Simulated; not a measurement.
A relaxation computed with an electronic-structure code, from input to last step.

```yaml
crystal:
  lattice:
    - [4.5484769875, 4.5484769875, 4.5484769875]
    - [-4.5484769875, 4.5484769875, -4.5484769875]
    - [-4.5484769875, -4.5484769875, 4.5484769875]
  atoms:
    - { symbol: Ga, position: [0.4909715071, 0.7409715071, 0.7409715071] }
    - { symbol: Ga, position: [0.499010654, 0.5002693929, 0.0] }
    - { symbol: Ga, position: [0.75, 0.5002693929, 0.749010654] }
    - { symbol: Ga, position: [0.5012587388, 0.250989346, 0.250989346] }
    - { symbol: Ga, position: [0.75, 0.2590284929, 0.0] }
    - { symbol: Ga, position: [0.000989346, 0.250989346, 0.7512587388] }
    - { symbol: Ga, position: [0.499010654, 0.0, 0.5002693929] }
    - { symbol: Ga, position: [0.75, 0.0, 0.2590284929] }
    - { symbol: Ga, position: [0.0090284929, 0.0, 0.0] }
    - { symbol: Ga, position: [0.2502693929, 0.0, 0.749010654] }
    - { symbol: Ga, position: [0.75, 0.749010654, 0.5002693929] }
    - { symbol: Ga, position: [0.000989346, 0.7512587388, 0.250989346] }
    - { symbol: Ga, position: [0.2502693929, 0.749010654, 0.0] }
    - { symbol: Ga, position: [-0.0012587388, 0.4997306071, 0.4997306071] }
    - { symbol: Ga, position: [0.2497306071, 0.4997306071, 0.2487412612] }
    - { symbol: Ga, position: [0.2497306071, 0.2487412612, 0.4997306071] }
    - { symbol: O, position: [0.75, 0.0, 0.0] }
    - { symbol: "N", position: [0.75, 0.749766707, 0.2496051972] }
    - { symbol: "N", position: [-0.0003948028, 0.749766707, 0.0] }
    - { symbol: "N", position: [0.75, 0.5, 0.5] }
    - { symbol: "N", position: [0.000233293, 0.4998384903, 0.250233293] }
    - { symbol: "N", position: [0.25, 0.5, 0.0] }
    - { symbol: "N", position: [0.75, 0.2496051972, 0.749766707] }
    - { symbol: "N", position: [0.000233293, 0.250233293, 0.4998384903] }
    - { symbol: "N", position: [0.2498384903, 0.250233293, 0.250233293] }
    - { symbol: "N", position: [0.499766707, 0.2496051972, 0.0] }
    - { symbol: "N", position: [-0.0003948028, 0.0, 0.749766707] }
    - { symbol: "N", position: [0.25, 0.0, 0.5] }
    - { symbol: "N", position: [0.499766707, 0.0, 0.2496051972] }
    - { symbol: "N", position: [0.2501615097, 0.7503948028, 0.7503948028] }
    - { symbol: "N", position: [0.5003948028, 0.7503948028, 0.5001615097] }
    - { symbol: "N", position: [0.5003948028, 0.5001615097, 0.7503948028] }
  host:
    lattice:
      - [0.0, 2.2742384937, 2.2742384937]
      - [2.2742384937, 0.0, 2.2742384937]
      - [2.2742384937, 2.2742384937, 0.0]
    atoms:
      - { symbol: Ga, position: [0.0, 0.0, 0.0] }
      - { symbol: "N", position: [0.75, 0.75, 0.75] }
total_charge: -1
basis:
  ecutwfc: 420
  xc_grid: 2
kpoints:
  mp_grid: { grid: [2, 2, 2], shift: [0.5, 0.5, 0.5] }
hamiltonian:
  xc: pbe
scf:
  occupations: { method: gaussian, width: 0.01 }
output:
  forces: true
  stress: false
  eigenvalues: true
  charged_corrections:
    defect_position: [0.75, 0.0, 0.0]
    epsilon: [[10.9988, 0.0, 0.0], [0.0, 10.9988, 0.0], [0.0, 0.0, 10.9988]]
relax:
  adjacent_minimum: "off"
  f_tol: 0.025
  max_steps: 45
```

```bash
dft run input.yaml --threads 4 --pin off --max-ram 6144MiB --backend cpu --events-out ev --progress --plain --runs-dir out
```

The calculation used an electronic-structure code, DFT PBE, scalar-relativistic, plane waves, PAW.

The cell holds a point defect: O on a N site (c), charge −1.

Of 4 frames 3 are shown, positions in Å and forces in eV/Å; the SCF threshold varies from step to step.

```xyz
32
Lattice="4.5485 4.5485 4.5485 -4.5485 4.5485 -4.5485 -4.5485 -4.5485 4.5485" Properties=species:S:1:pos:R:3:forces:R:3 pbc="T T T" step=1 free_energy_over_end_meV_per_atom=1.22
Ga   -4.5074    2.2332    2.2332   -0.2543    0.2543    0.2543
Ga   -0.0057    4.5452   -0.0057   -0.0190    0.0362   -0.0190
Ga   -2.2710    2.2800    4.5428   -0.0362    0.0190   -0.0190
Ga   -0.0033    2.2800    2.2800    0.0362    0.0190    0.0190
Ga    2.2332    4.5895    2.2332    0.2543   -0.2543    0.2543
Ga   -4.5542   -2.2710    2.2800   -0.0190   -0.0362    0.0190
Ga   -0.0057   -0.0057    4.5452   -0.0190   -0.0190    0.0362
Ga    2.2332    2.2332    4.5895    0.2543    0.2543   -0.2543
Ga    0.0411    0.0411    0.0411   -0.2543   -0.2543   -0.2543
Ga   -2.2685   -2.2685    4.5452    0.0190    0.0190    0.0362
Ga   -2.2710    4.5428    2.2800   -0.0362   -0.0190    0.0190
Ga   -4.5542    2.2800   -2.2710   -0.0190    0.0190   -0.0362
Ga   -2.2685    4.5452   -2.2685    0.0190    0.0362    0.0190
Ga   -4.5518   -0.0057   -0.0057    0.0362   -0.0190   -0.0190
Ga   -2.2685    2.2775   -0.0057    0.0190   -0.0362   -0.0190
Ga   -2.2685   -0.0057    2.2775    0.0190   -0.0190   -0.0362
O     3.4114    3.4114    3.4114    0.0000    0.0000    0.0000
N    -1.1343    5.6863    1.1364    0.0253   -0.1760    0.1760
N    -3.4121    3.4085   -3.4121    0.1760   -0.0253    0.1760
N    -1.1371    3.4114    3.4114    0.0000    0.0000    0.0000
N    -3.4106    1.1364   -1.1343   -0.1760    0.1760    0.0253
N    -1.1371    3.4114   -1.1371    0.0000    0.0000    0.0000
N    -1.1343    1.1364    5.6863    0.0253    0.1760   -0.1760
N    -3.4106   -1.1343    1.1364   -0.1760    0.0253    0.1760
N    -1.1400    1.1364    1.1364   -0.0253    0.1760    0.1760
N     1.1379    3.4085    1.1379   -0.1760   -0.0253   -0.1760
N    -3.4121   -3.4121    3.4085    0.1760    0.1760   -0.0253
N    -1.1371   -1.1371    3.4114    0.0000    0.0000    0.0000
N     1.1379    1.1379    3.4085   -0.1760   -0.1760   -0.0253
N    -5.6885    1.1379    1.1379   -0.0253   -0.1760   -0.1760
N    -3.4121    3.4142    1.1379    0.1760    0.0253   -0.1760
N    -3.4121    1.1379    3.4142    0.1760   -0.1760    0.0253
32
Lattice="4.5485 4.5485 4.5485 -4.5485 4.5485 -4.5485 -4.5485 -4.5485 4.5485" Properties=species:S:1:pos:R:3:forces:R:3 pbc="T T T" step=2 free_energy_over_end_meV_per_atom=0.28
Ga   -4.5133    2.2391    2.2391   -0.1159    0.1159    0.1159
Ga   -0.0094    4.5508   -0.0094    0.0036   -0.0002    0.0036
Ga   -2.2765    2.2836    4.5391    0.0002   -0.0036    0.0036
Ga    0.0023    2.2836    2.2836   -0.0002   -0.0036   -0.0036
Ga    2.2391    4.5836    2.2391    0.1159   -0.1159    0.1159
Ga   -4.5579   -2.2765    2.2836    0.0036    0.0002   -0.0036
Ga   -0.0094   -0.0094    4.5508    0.0036    0.0036   -0.0002
Ga    2.2391    2.2391    4.5836    0.1159    0.1159   -0.1159
Ga    0.0352    0.0352    0.0352   -0.1159   -0.1159   -0.1159
Ga   -2.2648   -2.2648    4.5508   -0.0036   -0.0036   -0.0002
Ga   -2.2765    4.5391    2.2836    0.0002    0.0036   -0.0036
Ga   -4.5579    2.2836   -2.2765    0.0036   -0.0036    0.0002
Ga   -2.2648    4.5508   -2.2648   -0.0036   -0.0002   -0.0036
Ga   -4.5462   -0.0094   -0.0094   -0.0002    0.0036    0.0036
Ga   -2.2648    2.2719   -0.0094   -0.0036    0.0002    0.0036
Ga   -2.2648   -0.0094    2.2719   -0.0036    0.0036    0.0002
O     3.4114    3.4114    3.4114    0.0000    0.0000    0.0000
N    -1.1396    5.6809    1.1418    0.0481   -0.0907    0.0907
N    -3.4067    3.4139   -3.4067    0.0907   -0.0481    0.0907
N    -1.1371    3.4114    3.4114    0.0000    0.0000    0.0000
N    -3.4160    1.1418   -1.1396   -0.0907    0.0907    0.0481
N    -1.1371    3.4114   -1.1371    0.0000    0.0000    0.0000
N    -1.1396    1.1418    5.6809    0.0481    0.0907   -0.0907
N    -3.4160   -1.1396    1.1418   -0.0907    0.0481    0.0907
N    -1.1346    1.1418    1.1418   -0.0481    0.0907    0.0907
N     1.1324    3.4139    1.1324   -0.0907   -0.0481   -0.0907
N    -3.4067   -3.4067    3.4139    0.0907    0.0907   -0.0481
N    -1.1371   -1.1371    3.4114    0.0000    0.0000    0.0000
N     1.1324    1.1324    3.4139   -0.0907   -0.0907   -0.0481
N    -5.6831    1.1324    1.1324   -0.0481   -0.0907   -0.0907
N    -3.4067    3.4088    1.1324    0.0907    0.0481   -0.0907
N    -3.4067    1.1324    3.4088    0.0907   -0.0907    0.0481
32
Lattice="4.5485 4.5485 4.5485 -4.5485 4.5485 -4.5485 -4.5485 -4.5485 4.5485" Properties=species:S:1:pos:R:3:forces:R:3 pbc="T T T" step=4 free_energy_over_end_meV_per_atom=0.00
Ga   -4.5182    2.2440    2.2440    0.0078   -0.0078   -0.0078
Ga   -0.0091    4.5492   -0.0091    0.0000    0.0073    0.0000
Ga   -2.2749    2.2834    4.5393   -0.0073    0.0000    0.0000
Ga    0.0007    2.2834    2.2834    0.0073    0.0000    0.0000
Ga    2.2440    4.5787    2.2440   -0.0078    0.0078   -0.0078
Ga   -4.5576   -2.2749    2.2834    0.0000   -0.0073    0.0000
Ga   -0.0091   -0.0091    4.5492    0.0000    0.0000    0.0073
Ga    2.2440    2.2440    4.5787   -0.0078   -0.0078    0.0078
Ga    0.0302    0.0302    0.0302    0.0078    0.0078    0.0078
Ga   -2.2651   -2.2651    4.5492    0.0000    0.0000    0.0073
Ga   -2.2749    4.5393    2.2834   -0.0073    0.0000    0.0000
Ga   -4.5576    2.2834   -2.2749    0.0000    0.0000   -0.0073
Ga   -2.2651    4.5492   -2.2651    0.0000    0.0073    0.0000
Ga   -4.5478   -0.0091   -0.0091    0.0073    0.0000    0.0000
Ga   -2.2651    2.2736   -0.0091    0.0000   -0.0073    0.0000
Ga   -2.2651   -0.0091    2.2736    0.0000    0.0000   -0.0073
O     3.4114    3.4114    3.4114    0.0000    0.0000    0.0000
N    -1.1352    5.6759    1.1468   -0.0146    0.0072   -0.0072
N    -3.4016    3.4094   -3.4016   -0.0072    0.0146   -0.0072
N    -1.1371    3.4114    3.4114    0.0000    0.0000    0.0000
N    -3.4211    1.1468   -1.1352    0.0072   -0.0072   -0.0146
N    -1.1371    3.4114   -1.1371    0.0000    0.0000    0.0000
N    -1.1352    1.1468    5.6759   -0.0146   -0.0072    0.0072
N    -3.4211   -1.1352    1.1468    0.0072   -0.0146   -0.0072
N    -1.1391    1.1468    1.1468    0.0146   -0.0072   -0.0072
N     1.1274    3.4094    1.1274    0.0072    0.0146    0.0072
N    -3.4016   -3.4016    3.4094   -0.0072   -0.0072    0.0146
N    -1.1371   -1.1371    3.4114    0.0000    0.0000    0.0000
N     1.1274    1.1274    3.4094    0.0072    0.0072    0.0146
N    -5.6876    1.1274    1.1274    0.0146    0.0072    0.0072
N    -3.4016    3.4133    1.1274   -0.0072   -0.0146    0.0072
N    -3.4016    1.1274    3.4133   -0.0072    0.0072   -0.0146
```

Wall times with 32 atoms in the input: PBE single point, 6 s on 4 threads of Arm Neoverse V2; PBE relaxation, 15 s on 4 threads (processor not recorded). Each time covers all that its run computed. Some machines were shared, so the times are rough. The program was a development build.
